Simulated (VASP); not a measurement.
# CdTe in VASP: settings compared

The runs below take CdTe through single point, relaxation of cell and atoms, with r2SCAN, PBE.

All numbers are computed with VASP 6.6.1; they aren't measurements. Logs are shortened: lines on timing, memory, paths and dates and some standing lists are left out, and cuts for length are marked.

**What was measured.**

From a printed reference work, data compilation, for a bulk crystal of CdTe at 0 K: band gap 1.607 eV.

The results are compared with them further down.

## Step 1: The cell of the first run

Symmetry: F-43m, No. 216, cubic system. Conventional cell: a = 6.618 Å, b = 6.618 Å, c = 6.618 Å, α = 90.00°, β = 90.00°, γ = 90.00°. Within 3.8 Å of Cd (site symmetry -43m) lie 4 Te at 2.87 Å. Within 3.8 Å of Te (site symmetry -43m) lie 4 Cd at 2.87 Å.

## Step 2: Single point, r2SCAN

Contents of POSCAR:

```
CdTe
1.0
    0.0000000000      3.3091730126      3.3091730126
    3.3091730126      0.0000000000      3.3091730126
    3.3091730126      3.3091730126      0.0000000000
Cd Te
1 1
Direct
    0.0000000000      0.0000000000      0.0000000000
    0.7500000000      0.7500000000      0.7500000000
```

Contents of INCAR.step1:

```
ALGO     = Normal         # electronic algorithm
EDIFF    = 1E-4           # SCF threshold, eV
ENCUT    = 520            # plane-wave cutoff, eV
GGA      = PE             # functional
ISMEAR   = 0              # smearing method
LASPH    = T              # aspherical terms in the spheres
LCHARG   = F              # write CHGCAR
LREAL    = F              # projectors in reciprocal space
LWAVE    = T              # write WAVECAR
NBANDS   = 16             # bands
NELM     = 100            # most SCF steps
PREC     = Accurate       # precision mode
SIGMA    = 0.02           # smearing width, eV
```

Contents of INCAR.step2:

```
ALGO     = Normal         # electronic algorithm
EDIFF    = 1E-7           # SCF threshold, eV
ENCUT    = 520            # plane-wave cutoff, eV
ISIF     = 2              # what is computed and relaxed
ISMEAR   = 0              # smearing method
ISTART   = 1            
LASPH    = T              # aspherical terms in the spheres
LCHARG   = T              # write CHGCAR
LELF     = T              # ELF
LMIXTAU  = T            
LREAL    = F              # projectors in reciprocal space
LVHAR    = T            
LWAVE    = F              # write WAVECAR
METAGGA  = R2SCAN         # meta-GGA
NBANDS   = 16             # bands
NELM     = 100            # most SCF steps
PREC     = Accurate       # precision mode
SIGMA    = 0.02           # smearing width, eV
```

Contents of KPOINTS:

```
k-points
0
Gamma
  10 10 10
```

Potentials or basis: VASP PAW PBE potentials, release 64 (Cd, Te).

Command:

```console
$ cat potpaw_PBE.64/Cd/POTCAR potpaw_PBE.64/Te/POTCAR > POTCAR
$ cp INCAR.step1 INCAR
$ mpirun -np 1 vasp_std > vasp.out
$ cp INCAR.step2 INCAR
$ mpirun -np 1 vasp_std > vasp.out
```

OUTCAR:

```text
EDIFF = 1E-7
   ENCUT = 520
   ISIF = 2
   ISMEAR = 0
   ISTART = 1
   LASPH = T
   LREAL = F
   METAGGA = R2SCAN
   NELM = 100
   PREC = Accurate

 ion  position               nearest neighbor table
   1  0.000  0.000  0.000-   2 2.87   2 2.87   2 2.87   2 2.87
   2  0.750  0.750  0.750-   1 2.87   1 2.87   1 2.87   1 2.87

  LATTYP: Found a face centered cubic cell.
 ALAT       =     6.6183460252

  Lattice vectors:

 A1 = (   0.0000000000,   3.3091730126,   3.3091730126)
 A2 = (   3.3091730126,   0.0000000000,   3.3091730126)
 A3 = (   3.3091730126,   3.3091730126,   0.0000000000)

Analysis of symmetry for initial positions (statically):
=====================================================================
 Subroutine PRICEL returns:
 Original cell was already a primitive cell.

 Routine SETGRP: Setting up the symmetry group for a
 face centered cubic supercell.

 Subroutine GETGRP returns: Found 24 space group operations
 (whereof 24 operations were pure point group operations)
 out of a pool of 48 trial point group operations.

The static configuration has the point symmetry T_d .

Analysis of symmetry for dynamics (positions and initial velocities):
=====================================================================
 Subroutine PRICEL returns:
 Original cell was already a primitive cell.

 Routine SETGRP: Setting up the symmetry group for a
 face centered cubic supercell.

 Subroutine GETGRP returns: Found 24 space group operations
 (whereof 24 operations were pure point group operations)
 out of a pool of 48 trial point group operations.

The dynamic configuration has the point symmetry T_d .

 Subroutine INISYM returns: Found 24 space group operations
 (whereof 24 operations are pure point group operations),
 and found     1 'primitive' translations

----------------------------------------------------------------------------------------

                                     Primitive cell

  volume of cell :      72.4750

  direct lattice vectors                    reciprocal lattice vectors
     0.000000000  3.309173013  3.309173013    -0.151095152  0.151095152  0.151095152
     3.309173013  0.000000000  3.309173013     0.151095152 -0.151095152  0.151095152
     3.309173013  3.309173013  0.000000000     0.151095152  0.151095152 -0.151095152

  length of vectors
     4.679877355  4.679877355  4.679877355     0.261704480  0.261704480  0.261704480

  position of ions in fractional coordinates (direct lattice)
[... 79 lines left out ...]
   EDIFF  = 0.1E-06   stopping-criterion for ELM
   LREAL  =      F    real-space projection
   EDIFFG = 0.1E-05   stopping-criterion for IOM
   NSW    =      0    number of steps for IOM
   IBRION =     -1    ionic relax: 0-MD 1-quasi-New 2-CG
   NFREE  =      0    steps in history (QN), initial steepest desc. (CG)
   ISIF   =      2    stress and relaxation
   ISYM   =      2    0-nonsym 1-usesym 2-fastsym
   POTIM  = 0.5000    time-step for ionic-motion
   TEBEG  =    0.0;   TEEND  =   0.0 temperature during run
   PSTRESS=    0.0 pullay stress
   NELECT =      18.0000    total number of electrons
   NUPDOWN=      -1.0000    fix difference up-down
   EMIN   =  10.00;   EMAX   =-10.00  energy-range for DOS
   EFERMI =   0.00;   METHOD = LEGACY
   ISMEAR =     0;   SIGMA  =   0.02  broadening in eV -4-tet -1-fermi 0-gaus
   EFERMI_NEDOS =   21; number of points for ismear=-14 and -15
   IALGO  =     38    algorithm
   IMIX   =      4    mixing-type and parameters
     AMIX     =   0.40;   BMIX     =  1.00
     AMIX_MAG =   1.60;   BMIX_MAG =  1.00
  volume/ion in A,a.u.               =      36.24       244.54
  Fermi-wavevector in a.u.,A,eV,Ry     =   1.029049  1.944621 14.407788  1.058943
  Thomas-Fermi vector in A             =   2.163077
   LORBIT       =      0    0 simple, 1 ext, 2 COOP (PROOUT), +10 PAW based schemes
   METAGGA = R2SCAN    functional components
   LHFCALC =     F    Hartree Fock is set to
   AEXX    =    0.0000 exact exchange contribution
   IVDW    =     0    specifies the selected vdW correction
   LEPSILON=     F    determine dielectric tensor
   LRPA    =     F    only Hartree local field effects (RPA)
 non-spin polarized calculation
 Gauss-broadening in eV      SIGMA  =   0.02
  energy-cutoff  :      520.00
  volume of cell :       72.48
 maximum number of plane-waves:      1980
   NGX = 17   NGY = 17   NGZ = 17

 number of electron      18.0000006 magnetization

 Free energy of the ion-electron system (eV)
  ---------------------------------------------------
  ext. energy  EPLUGINS =         0.00000000
  ---------------------------------------------------
  free energy    TOTEN  =       -46.64028732 eV

  energy without entropy =      -46.64028732  energy(sigma->0) =      -46.64028732

 E-fermi :   1.6866     XC(G=0):  -8.8149

 val. band max:        1.5461075396   @ k =   0.0000   0.0000   0.0000
 cond. band min:       2.6145877068   @ k =   0.0000   0.0000   0.0000
 fundamental gap:      1.0684801671
 Fermi energy:         1.6865811825

 k-point     1 :       0.0000    0.0000    0.0000
  band No.  band energies     occupation
      1      -9.6270      2.00000
      2      -6.8205      2.00000
      3      -6.8205      2.00000
      4      -6.8205      2.00000
      5      -6.5833      2.00000
      6      -6.5833      2.00000
[... 433 lines left out ...]
      3      -6.7124      2.00000
      4      -6.6447      2.00000
      5      -6.5632      2.00000
      6      -6.3296      2.00000
[... 8 lines left out ...]
     15      12.4548      0.00000
     16      13.5198      0.00000

 [... further k-points ...]

------------------------ aborting loop because EDIFF is reached ----------------------------------------

  FORCE on cell =-STRESS in cart. coord.  units (eV):
  Direction    XX          YY          ZZ          XY          YZ          ZX
  --------------------------------------------------------------------------------------
  -------------------------------------------------------------------------------------
  Total       -0.4336068     -0.4336068     -0.4336068      0.0000000     -0.0000000     -0.0000000
  in kB       -9.5855771     -9.5855771     -9.5855771      0.0000000     -0.0000000     -0.0000000
  external PRESSURE =      -9.5855771 kB  Pullay stress =       0.0000000 kB

 VOLUME and BASIS-vectors are now :
 -----------------------------------------------------------------------------
  energy-cutoff  :      520.00
  volume of cell :       72.48
      direct lattice vectors                 reciprocal lattice vectors
     0.000000000  3.309173013  3.309173013    -0.151095152  0.151095152  0.151095152
     3.309173013  0.000000000  3.309173013     0.151095152 -0.151095152  0.151095152
     3.309173013  3.309173013  0.000000000     0.151095152  0.151095152 -0.151095152

 POSITION                                       TOTAL-FORCE (eV/Angst)
 -----------------------------------------------------------------------------------
      0.00000      0.00000      0.00000         0.000000      0.000000      0.000000
      4.96376      4.96376      4.96376        -0.000000     -0.000000     -0.000000
 -----------------------------------------------------------------------------------
    total drift:                                0.000001      0.000001      0.000001

  FREE ENERGIE OF THE ION-ELECTRON SYSTEM (eV)
  ---------------------------------------------------
  free  energy   TOTEN  =       -46.6402873199 eV

  energy  without entropy=      -46.6402873199  energy(sigma->0) =      -46.64028732
```

OUTCAR.step1:

```text
EDIFF = 1E-4
   ENCUT = 520
   GGA = PE
   ISMEAR = 0
   LASPH = T
[... 676 lines left out ...]
 -----------------------------------------------------------------------------------
      0.00000      0.00000      0.00000         0.000000      0.000000      0.000000
      4.96376      4.96376      4.96376        -0.000000     -0.000000     -0.000000
 -----------------------------------------------------------------------------------
    total drift:                                0.000000      0.000000      0.000000

  FREE ENERGIE OF THE ION-ELECTRON SYSTEM (eV)
  ---------------------------------------------------
  free  energy   TOTEN  =        -4.8127502746 eV

  energy  without entropy=       -4.8127502746  energy(sigma->0) =       -4.81275027
```

Wall time 2.8 min (1 thread of Intel Xeon 6975P-C, shared host); peak memory 0.25 GiB.

What came out:

```yaml
Free_energy: -46.6403 eV
Pressure: -1.0 GPa
Band_gap_on_the_k_mesh: 1.07 eV, direct
```

Levels at points of the mesh, in eV from the valence-band top:
| k point | band 6 | band 7 | band 8 | band 9 | band 10 | band 11 | band 12 | band 13 |
| --- | --- | --- | --- | --- | --- | --- | --- | --- |
| (0.00, 0.00, 0.00) | -8.13 | 0.00 | 0.00 | 0.00 | 1.07 | 5.07 | 5.07 | 5.07 |
| (0.50, 0.00, 0.00) | -7.80 | -4.14 | -0.70 | -0.70 | 2.16 | 5.61 | 5.61 | 7.34 |
| (0.50, 0.50, 0.00) | -7.67 | -4.05 | -1.70 | -1.70 | 2.98 | 3.01 | 9.10 | 9.49 |

Caveat: the PAW data sets were made with another functional, which shifts forces and pressure a little; spin-orbit coupling is left out, which moves the levels of the heavy elements.

## Step 3: Single point, PBE

Contents of INCAR:

```
SYSTEM = CdTe
PREC = Accurate ; ENCUT = 520
EDIFF = 1E-7 ; ISMEAR = 0
SIGMA = 0.1 ; LREAL = .FALSE.
LASPH = .TRUE. ; NELM = 60
ALGO = Normal ; ISIF = 2
LWAVE = .FALSE. ; LCHARG = .FALSE.
GGA = PE ; NBANDS = 26
```

Contents of KPOINTS:

```
Automatic mesh
0
G
  4 4 4
  0 0 0
```

Contents of POSCAR:

```
CdTe
1.0
    0.0009707253      3.3288622594      3.3235873921
    3.3180798510      3.3295372226      0.0002030680
   -3.2722802250      6.6146064352     -3.2809489192
Cd Te
2 2
Direct
    0.5009474762      0.4992627431      0.5010110252
   -0.0017462205      0.0002021903      0.0008083770
    0.1264525394      0.1248380117      0.6242514797
    0.6243462048      0.6256970548      0.1239291181
```

Potentials or basis: VASP PAW PBE potentials, release 64 (Cd, Te).

Command:

```console
$ cat potpaw_PBE.64/Cd/POTCAR potpaw_PBE.64/Te/POTCAR > POTCAR
$ mpirun -np 1 vasp_std > vasp.out
```

OUTCAR:

```text
SYSTEM = CdTe
   PREC = Accurate
   ENCUT = 520
   EDIFF = 1E-7
   ISMEAR = 0
   LREAL = .FALSE.
   LASPH = .TRUE.
   NELM = 60
   ISIF = 2
   GGA = PE

 ion  position               nearest neighbor table
   1  0.501  0.499  0.501-   4 2.87   3 2.87   3 2.87   3 2.87
   2  0.998  0.000  0.001-   3 2.86   4 2.87   4 2.87   4 2.87
   3  0.126  0.125  0.624-   2 2.86   1 2.87   1 2.87   1 2.87
   4  0.624  0.626  0.124-   1 2.87   2 2.87   2 2.87   2 2.87

  LATTYP: Found a triclinic cell.
 ALAT       =     4.6955400939
 B/A-ratio  =     1.0018003776
 C/A-ratio  =     1.7168775923
 COS(alpha) =     0.0006315620
 COS(beta)  =     0.2893810678
 COS(gamma) =     0.4998277574

  Lattice vectors:

 A1 = (  -3.3171091257,  -0.0006749632,   3.3233843241)
 A2 = (   0.0009707253,   3.3288622594,   3.3235873921)
 A3 = (  -6.5903600760,   3.2850692126,  -3.2811519872)

Analysis of symmetry for initial positions (statically):
=====================================================================
 Subroutine PRICEL returns:
 Original cell was already a primitive cell.

 Routine SETGRP: Setting up the symmetry group for a
 triclinic supercell.
[... 171 lines left out ...]

 E-fermi :   2.0829     XC(G=0):  -8.2893

 val. band max:        1.8119074911   @ k =   0.0000   0.0000   0.0000
 cond. band min:       2.3513200267   @ k =   0.0000   0.0000   0.0000
 fundamental gap:      0.5394125356
 Fermi energy:         2.0829276885

 k-point     1 :       0.0000    0.0000    0.0000
  band No.  band energies     occupation
      1      -9.0307      2.00000
      2      -8.6890      2.00000
      3      -6.3134      2.00000
      4      -6.3122      2.00000
      5      -6.3117      2.00000
      6      -6.2595      2.00000
[... 685 lines left out ...]
     25       8.3927      0.00000
     26       9.0437      0.00000

 [... further k-points ...]

------------------------ aborting loop because EDIFF is reached ----------------------------------------

  FORCE on cell =-STRESS in cart. coord.  units (eV):
  Direction    XX          YY          ZZ          XY          YZ          ZX
  --------------------------------------------------------------------------------------
  -------------------------------------------------------------------------------------
  Total        0.1007018      0.0472014      0.0716115     -0.0264851     -0.0206070      0.0210537
  in kB        1.1097714      0.5201767      0.7891861     -0.2918755     -0.2270966      0.2320202
  external PRESSURE =       0.8063781 kB  Pullay stress =       0.0000000 kB

 VOLUME and BASIS-vectors are now :
 -----------------------------------------------------------------------------
  energy-cutoff  :      520.00
  volume of cell :      145.38
      direct lattice vectors                 reciprocal lattice vectors
     0.000970725  3.328862259  3.323587392    -0.075148901  0.074876526  0.225906294
     3.318079851  3.329537223  0.000203068     0.226340171  0.074785307 -0.074970107
    -3.272280225  6.614606435 -3.280948919    -0.076111510  0.075854233 -0.075952391

 POSITION                                       TOTAL-FORCE (eV/Angst)
 -----------------------------------------------------------------------------------
      0.01763      6.64389      0.02125         0.012325     -0.013706      0.009943
     -0.00101      3.32907      3.31513         0.003803     -0.001738      0.008346
     -1.62838      4.96577     -1.62784        -0.001828      0.002217     -0.003503
      1.67119      4.98139      1.66859        -0.014300      0.013227     -0.014786
 -----------------------------------------------------------------------------------
    total drift:                               -0.000646      0.000559     -0.000533

  FREE ENERGIE OF THE ION-ELECTRON SYSTEM (eV)
  ---------------------------------------------------
  free  energy   TOTEN  =        -9.5686555363 eV

  energy  without entropy=       -9.5686542064  energy(sigma->0) =       -9.56865487
```

Wall time 2.1 min (1 thread of Intel Xeon 6975P-C, shared host); peak memory 0.33 GiB.

Results:

```
Free energy            : -9.5687 eV
Pressure               : 0.1 GPa
Largest force          : 0.024 eV/Å
Band gap on the k mesh : 0.54 eV
```

Forces in eV/Å, atoms in the order of the input:
```
Cd   0.012 -0.014  0.010
Cd   0.004 -0.002  0.008
Te  -0.002  0.002 -0.004
Te  -0.014  0.013 -0.015
```

Caveat: spin-orbit coupling is left out, which moves the levels of the heavy elements.

## Step 4: Relaxation of cell and atoms, PBE

This run uses another cell than the first one, of 36.57 Å³/atom, 1.009 times its volume.

Contents of INCAR:

```
  PREC = Accurate
  ENCUT = 600
  EDIFF = 1E-7
  ISMEAR = 0
  SIGMA = 0.02
  LREAL = False
  LASPH = True
  NELM = 80
  ALGO = Normal
  ISIF = 3
  LWAVE = False
  LCHARG = False
  GGA = PE
  IBRION = 2
  NSW = 100
  EDIFFG = -0.01
```

Contents of KPOINTS:

```
Automatic mesh
0
Gamma
  10 10 10
```

Contents of POSCAR:

```
CdTe
1.0
    0.0000000000      3.3192710678      3.3192710678
    3.3192710678      0.0000000000      3.3192710678
    3.3192710678      3.3192710678      0.0000000000
Cd Te
1 1
Direct
    0.0000000000      0.0000000000      0.0000000000
    0.7500000000      0.7500000000      0.7500000000
```

Command:

```console
$ cat potpaw_PBE.64/Cd/POTCAR potpaw_PBE.64/Te/POTCAR > POTCAR
$ mpirun -np 1 vasp_std > vasp.out
```

Wall time 96 s (1 thread of Intel Xeon 6975P-C, shared host); peak memory 0.28 GiB.

Results (log left out):

* Free energy: -4.8127 eV
* Relaxed volume: 36.27 Å³/atom
* Relaxed cell: a = 4.681 Å, b = 4.681 Å, c = 4.681 Å, α = 60.00°, β = 60.00°, γ = 60.00°
* Space group after relaxing (to 0.05 Å): F-43m (No. 216)
* Energy gained by relaxing: 0.2 meV/atom
* Ionic steps: 2
* Pressure after relaxing: 0.0 GPa
* Band gap on the k mesh: 0.58 eV, direct

Step by step:
```
step  energy change (eV)  largest force (eV/Å)  pressure (GPa)  volume (Å³)
   1              0.0000                0.0000           -0.25        73.14
   2             -0.0004                0.0000            0.03        72.55
```

Final structure:
```
CELL_PARAMETERS angstrom
0.00000 3.31027 3.31027
3.31027 0.00000 3.31027
3.31027 3.31027 0.00000
ATOMIC_POSITIONS crystal
Cd 0.00000 0.00000 0.00000
Te 0.75000 0.75000 0.75000
```

Levels at points of the mesh, in eV from the valence-band top:
```
           k point  band 6  band 7  band 8  band 9  band 10  band 11  band 12  band 13
(0.00, 0.00, 0.00)   -7.87    0.00    0.00    0.00     0.58     4.64     4.64     4.64
(0.50, 0.00, 0.00)   -7.57   -4.07   -0.68   -0.68     1.75     5.21     5.21     7.01
(0.50, 0.50, 0.00)   -7.45   -4.01   -1.66   -1.66     2.67     2.74     8.51     8.81
```

Caveat: spin-orbit coupling is left out, which moves the levels of the heavy elements.

## Step 5: Overview

| task | level | cell | k mesh | cutoff (eV) | smearing | gap on the mesh (eV) | pressure (GPa) |
| --- | --- | --- | --- | --- | --- | --- | --- |
| single point | r2SCAN | a = 4.680 Å, angles 60.0°, 2 atoms | 10 × 10 × 10 | 520 | gaussian 0.02 eV | 1.07 | -1.0 |
| single point | PBE | a = 4.704, b = 4.701, c = 8.076 Å, angles 72.9, 73.0, 59.9°, 4 atoms | 4 × 4 × 4 | 520 | gaussian 0.1 eV | 0.54 | 0.1 |
| relaxation of cell and atoms | PBE | relaxed from a = 4.694 Å, angles 60.0°, 2 atoms | 10 × 10 × 10 | 600 | gaussian 0.02 eV | 0.58 | 0.0 |

Alike in all rows: potentials or basis VASP PAW PBE potentials, release 64 (Cd, Te); no spin polarisation.

Caveats: spin-orbit coupling is left out, which moves the levels of the heavy elements; the PAW data sets were made with another functional, which shifts forces and pressure a little (some runs).

Total energies depend on the potentials used, so only differences within one code and one set of settings carry meaning.

## Step 6: Against experiment

Step 2. Measured gap of CdTe: 1.607 eV (0 K; a printed reference work, data compilation). This calculation gives 1.07 eV (-0.54 eV). Spin-orbit coupling on Cd, Te is left out. The value is that of r2SCAN, without temperature or zero-point motion.
